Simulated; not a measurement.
Run on GdP (Fm-3m) — U = 1.5 eV on Gd f

The calculation used an electronic-structure code, DFT, PBE+U, PAW with the program's default frozen-core files, scalar-relativistic.

Command: `dft run input.yaml --threads 1 --pin off --max-ram 3072MiB --backend cpu --events-out ev --progress --plain --runs-dir out`

```yaml
crystal:
  lattice:
    - [0.0, 2.8699375197, 2.8699375197]
    - [2.8699375197, 0.0, 2.8699375197]
    - [2.8699375197, 2.8699375197, 0.0]
  atoms:
    - { symbol: Gd, position: [0.0, 0.0, 0.0], spin: 7.0 }
    - { symbol: P, position: [0.5, 0.5, 0.5] }
magnetization:
  spin_polarized: true
kpoints:
  mp_grid: { grid: [9, 9, 9] }
scf:
  occupations: { method: fermi_dirac, width: 0.05 }
hamiltonian:
  xc: pbe
  pseudopotentials: { kind: paw }
  hubbard: { sites: [{ species: Gd, l: f, u_eff: 1.5 }] }
output:
  forces: true
  stress: true
  eigenvalues: true
  hubbard: { sites: [{ species: Gd, l: f }] }
  populations: true
  write_density: true
  write_potential: true
  elf: true
  volumetric_format: npy
```

The program prints:

```
Gd: projections on atomic orbitals take those of the free atom [Kr 4d10] 4f7 5s2 5p6 5d1 6s2, of charge +0.00 (hamiltonian.pseudopotentials.projection_atoms); the dataset's partial waves leave at most 2.5e-4 of an orbital's norm unspanned inside its sphere
P: projections on atomic orbitals take those of the free atom [Ne] 3s2 3p3, of charge +0.00 (hamiltonian.pseudopotentials.projection_atoms); the dataset's partial waves leave at most 1.0e-7 of an orbital's norm unspanned inside its sphere
Engine: dft
Pseudopotentials: kind: paw
Pseudopotential: Gd, paw, valence charge 18, recommended cutoff 420 eV (normal), Gd.paw
Pseudopotential: P, paw, valence charge 5, recommended cutoff 420 eV (normal), P.paw
Functional definition: PBE
  parameter kappa = 0.804
  parameter beta = 0.06672455060314922
  exchange = pbe_x(kappa = kappa, mu = beta*pi^2/3)
  correlation = pbe_c(beta = beta)
Crystal: 2 atoms, lattice volume = 47.277 Å³
Basis set: ecut = 420 eV, 941 PW (Γ), exchange–correlation on 60×60×60 points (8 copies of the dense FFT grid, shifted against one another)
Bands: 19, of which v1, the nominal top of the filled ones, is band 12 counted from 1 (11 counted from 0)
Symmetry: 48 space group operations
Space group: Fm-3m (ITA 225), of the structure as read, at distance tolerance 3.6e-5 Å
Magnetic group: BNS 225.116 (UNI 1618), of the structure as read, at distance tolerance 3.6e-5 Å
k-points: 35 of 729
Non-local potential: Gd, projectors of the file, l = 0: 3, l = 1: 2, l = 2: 2, l = 3: 3
Non-local potential: P, projectors of the file, l = 0: 2, l = 1: 2, l = 2: 2
PAW form: soft (Blöchl's): semilocal exchange-correlation on the pseudo side does not see the compensation charge
PAW one-centre angular grid: Gd, 590 points (default); XC on 64 Gauss nodes
PAW one-centre angular grid: P, 110 points (default); XC on 64 Gauss nodes
Initial density: superposition of atomic densities (chi_scale 0.1, normalization cell, long waves kept (reshape's long-wave potential 0.00 eV rms))
Starting moments: Σ|m| = 7 μB on 1 of 2 sites
Initial wavefunctions: pseudopotential atomic-orbital guess
Functional: x = pbe(κ = 0.804, μ = 0.2195149727645171), c = pbe(β = 0.06672455060314922)
[...]
  E_closure    = 0.000000  (closes the sum)
  Σ components = -10091.083466   (vs F -10091.083466, Δ=0.00e0)
--- Forces (eV/Å), atoms counted from 1 ---
  atom   1  Gd    -0.00000000    -0.00000000    -0.00000000
  atom   2  P      0.00000000    -0.00000000    -0.00000000
  max |Σ_I F_I| component: 3.35e-30 eV/Å
--- Stress (GPa, compression-positive) ---
       -0.238764       0.000000      -0.000000
        0.000000      -0.238764       0.000000
       -0.000000      -0.000000      -0.238764
  P = ⅓ Tr σ = -0.2388 GPa (-2.388 kbar)
--- Band table (eV; the first three rows and the last of 70) ---
  k-point 0 ↑: bands = ["-33.6632", "-10.9582", "-10.9582", "-10.9582", "0.7597", "5.9000", "5.9000", "5.9000", "5.9353", "6.0134", "6.0134", "6.0134", "11.6383", "11.6383", "11.6383", "12.2714", "12.2714", "12.2714", "13.0319"]
  k-point 1 ↑: bands = ["-33.6616", "-10.9929", "-10.9615", "-10.9615", "0.9149", "5.8984", "5.9091", "5.9091", "5.9394", "6.0066", "6.0066", "6.0136", "10.5500", "10.8673", "10.8673", "12.5479", "12.5479", "12.7263", "13.9663"]
  k-point 2 ↑: bands = ["-33.6576", "-11.0791", "-10.9699", "-10.9699", "1.3364", "5.9001", "5.9339", "5.9339", "5.9505", "5.9907", "5.9907", "6.0144", "9.0763", "9.9475", "9.9475", "13.0974", "13.1442", "13.1442", "15.5629"]
  k-point 34 ↓: bands = ["-30.5674", "-8.9545", "-8.9042", "-8.8328", "2.0261", "8.5865", "9.2125", "9.2269", "12.4328", "12.5551", "12.6864", "12.6883", "12.7126", "12.7581", "12.8214", "14.2090", "14.9278", "15.8622", "16.9876"]
Occupation matrices written to <dir>
--- Löwdin populations: 2 sites ---
  site symbol       q [e]    m [muB]
     0     Gd     17.5704     7.1137
     1      P      5.3919    -0.1297
  spilling = 0.001641 (of n_electrons = 23.000000)
--- Occupation matrices: 1 shell (run DFT+U table (all-electron-ortho-atomic); ε = 5.80e-5) ---
  Gd0 f_4F: site group Oh (m-3m)
  Gd0 f_4F up     Tr n = 6.9922  λ = 0.998 0.998 0.998 0.999 0.999 0.999 1.000  [3× z3 0.33 (T1u 1.00) T1u(1.00) | 3× z(x2-y2) 0.33 (T2u 1.00) T2u(1.00) | xyz 1.00 (A2u 1.00) A2u(1.00)]
  Gd0 f_4F dn     Tr n = 0.0722  λ = 0.001 0.006 0.006 0.006 0.018 0.018 0.018  [xyz 1.00 (A2u 1.00) A2u(1.00) | 3× z(x2-y2) 0.33 (T2u 1.00) T2u(1.00) | 3× z3 0.33 (T1u 1.00) T1u(1.00)]
  Tr n, λ and their labels are of the run-group-symmetrised matrices; stabiliser: 48 of 96 elements of G0×{1,Θ} (closed), max defect 3.8e-15 at τ = 1.2e-5
```

populations.tsv:

```
# site	symbol	l	j	q_up	q_dn
# orbitals = lowdin
# n_electrons = 23.000000
# spilling = 0.001641
# projection_atom_Gd: [Kr 4d10] 4f7 5s2 5p6 5d1 6s2
# projection_atom_P: [Ne] 3s2 3p3
0	Gd	0_5S	-	0.985868	0.988354
0	Gd	0_6S	-	0.227784	0.216173
0	Gd	1_5P	-	2.993457	2.990383
0	Gd	2_5D	-	1.140786	0.951855
0	Gd	3_4F	-	6.994164	0.081568
1	P	0_3S	-	0.725608	0.735360
1	P	1_3P	-	1.905482	2.025424
```

Site moments (μB): Gd1 6.97, P2 -0.09. Cell moment 6.99 μB.

The magnetic group in the log treats spin as a scalar label, without spin–orbit coupling.

Spin–orbit coupling is left out although heavy atoms are present. With open f shells a run can end in a state that isn't the lowest. The magnetic state is the one that this cell and start allow. It needn't be the compound's measured order, which may need a larger cell or be absent.

It took 8.1 s on 1 thread of Arm Neoverse V1 (shared host), peak memory 0.41 GiB.
